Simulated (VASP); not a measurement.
SiC (Moissanite 3C), 2 atoms in the cell. The structure is cubic, space group F-43m (No. 216). Conventional cell: a = 4.358 Å, b = 4.358 Å, c = 4.358 Å, α = 90.00°, β = 90.00°, γ = 90.00°. Si (site symmetry -43m) has 4 C at 1.89 Å as nearest neighbours. Around C (site symmetry -43m) lie 4 Si at 1.89 Å. 

```yaml
Program: VASP 6.6.1
Task: single point
Functional: PBE
Potentials_or_basis: VASP PAW PBE potentials, release 64 (Si, C)
Cutoff: 520 eV
k_mesh: 10 × 10 × 10
Occupations: gaussian, width 0.029 eV
Spin: no spin polarisation
Further_INCAR_settings: ALGO = Normal; EDIFF = 1e-07; NBANDS = 11
```

Potentials or basis: VASP PAW PBE potentials, release 64 (Si, C).

Launch:

```bash
$ cat potpaw_PBE.64/Si/POTCAR potpaw_PBE.64/C/POTCAR > POTCAR
$ mpirun -np 1 vasp_std > vasp.out
```

Hardware: 1 thread of AMD EPYC 7571 (shared host).

Task: Estimate the wall time of this run.

Result: Wall time 21 s on 1 thread of AMD EPYC 7571, with other jobs on the host, peak memory 0.1 GiB. Counts: scf iterations 13, k points 47.
